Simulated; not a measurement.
## LaP: the change of energy less free atoms and pressure with volume per atom

All results are calculated. Periodic Kohn-Sham DFT of a crystal at fixed atoms; pressure and stress are positive in compression; the energy is the free energy less that of spherical unpolarised free atoms; site moments are those in the method's own spheres, positive along +z.

Cell of the first row (space group Fm-3m, No. 225):
```
CELL_PARAMETERS angstrom
0.00000 2.97180 2.97180
2.97180 0.00000 2.97180
2.97180 2.97180 0.00000
ATOMIC_POSITIONS crystal
La 0.00000 0.00000 0.00000
P 0.50000 0.50000 0.50000
```

Settings of every row: method all-electron LAPW; functional PBE; relativity scalar; k mesh 10x10x10; filling fermi-dirac; smearing width 0.03 eV; basis error target 1 meV/atom; nucleus gaussian.

Atom start moment: 0 on all atoms.

Limits: no spin-orbit coupling on heavy atoms.

| row | volume per atom (Å³) | energy less free atoms (eV/atom) | pressure (GPa) |
| --- | --- | --- | --- |
| 1 | 26.245 | -6.6723 | 4.403 |
| 2 | 26.792 | -6.6843 | 2.651 |
| 3 | 27.339 | ? | ? |
| 4 | 27.886 | -6.6916 | -0.398 |
| 5 | 28.432 | -6.688 | -1.716 |

Question: what energy less free atoms and pressure should row 3 give?

Worked fit of energy less free atoms. Take u = (V_r/V)^(2/3) − 1 with V_r = 27.339 Å³ an atom, which is twice the finite (Eulerian) strain; such expansions in the strain, on which the Birch-Murnaghan equation of state is built, carry the rest volume and the bulk modulus. The shown rows have u = 0.0276, 0.01357, -0.01312, -0.0258. Least squares give energy less free atoms = −6.69055 + 0.2681 × u + 14.23 × u² eV/atom; a straight line predicts inner rows, each left out in turn, worse (root mean square 0.0059 against 3.5e-05 eV/atom). All shown rows lie on it to the printed digit. Its lowest point lies at u = -0.0094, or V = 27.73 Å³ an atom, and the curvature there gives the bulk modulus at fixed shape and fractions, B = (4/9)(1 + u)² E″(u)/V = 71.7 GPa. The withheld row has u = 0, so the fit gives −6.69055 + 0.2681 × (0) + 14.23 × (0)² = -6.6905 eV/atom.

The calculation gave -6.6905 eV/atom. The fit meets it to the printed digit.

Worked fit of pressure. Take u = (V_r/V)^(2/3) − 1 with V_r = 27.339 Å³ an atom, which is twice the finite (Eulerian) strain; such expansions in the strain, on which the Birch-Murnaghan equation of state is built, carry the rest volume and the bulk modulus. The shown rows have u = 0.0276, 0.01357, -0.01312, -0.0258. Least squares give pressure = 1.0543 + 114.118 × u + 261.3 × u² GPa; a straight line predicts inner rows, each left out in turn, worse (root mean square 0.11 against 6.3e-05 GPa). All shown rows lie on it to the printed digit. The pressure vanishes at u = -0.0094, or V = 27.73 Å³ an atom, and there the bulk modulus at fixed shape and fractions is B = −V dP/dV = (2/3)(1 + u) dP/du = 72.1 GPa. The withheld row has u = 0, so the fit gives 1.0543 + 114.118 × (0) + 261.3 × (0)² = 1.054 GPa.

The calculation gave 1.055 GPa. The fit lies 0.001 GPa (0.016 % of the column's range) below it, one unit of the last digit.

Run times: 5 timed runs behind this (inputs of 2 atoms) needed 8.3 to 19 s of wall time each (median 8.4 s), on one thread of Arm Neoverse V1. Launch command: `dft run input.yaml --threads 1 --pin off --max-ram 2048MiB --backend cpu --events-out ev --progress --plain --runs-dir out`. The hosts were shared, so the times are rough. The program was a development build.
